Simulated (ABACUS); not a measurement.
**ZrS under changes of volume**

One of the cells (18.088 Å³/atom); the others are scaled copies at fixed shape and fractional positions:

```
Zr S
1.0
     0.00000    2.62500    2.62500
     2.62500    0.00000    2.62500
     2.62500    2.62500    0.00000
Zr S
1 1
Cartesian
  0.0000 0.0000 0.0000
  2.6250 2.6250 2.6250
```

* Program: ABACUS 3.10.1
* Functional: PBE
* Potentials or basis: PseudoDojo NC SR 0.4.1 PBE standard
* Cutoff: 1361 eV
* Density cutoff: 5442 eV
* Basis: DZP LCAO (the cutoffs set its grid)
* k mesh: 9 × 9 × 9
* Occupations: fermi-dirac, width 0.05 eV
* Spin: no spin polarisation

```csv
volume (Å³/atom),energy over the lowest point (meV/atom),pressure (GPa)
17.003,24.03,8.5
17.364,8.94,5.0
17.726,1.19,2.0
18.088,0.00,-0.8
18.450,4.64,-3.2
18.811,14.54,-5.4
19.173,?,?
```

Q: What does the run at 19.173 Å³/atom give?

A: Energy over the lowest point 29.14 meV/atom; pressure -7.4 GPa.

Worked out: A Birch-Murnaghan fit of order 3 (a polynomial in V^(-2/3)) to the other rows has its minimum at 17.98 Å³/atom with B0 = V·E''(V) = 133 GPa and B' = 4.6. It gives 29.12 meV/atom at 19.173 Å³/atom, against the run's 29.14, and -dE/dV = -7.4 GPa, against -7.4.

Energies are extrapolated to zero smearing.

Caveats: the atomic orbitals were generated for these runs and aren't a published set; the basis of atomic orbitals isn't converged, which shifts pressures, moduli and gaps.

Timing: 7 timed runs behind this (PBE equation of state; inputs of 2 atoms) took 4.8 to 5.7 s of wall time each (median 5.2 s), on 4 MPI ranks of Intel Xeon Platinum 8488C (Sapphire Rapids). Launch command: `OMP_NUM_THREADS=1 mpirun -np 4 abacus > log`. The hosts were shared with other jobs.
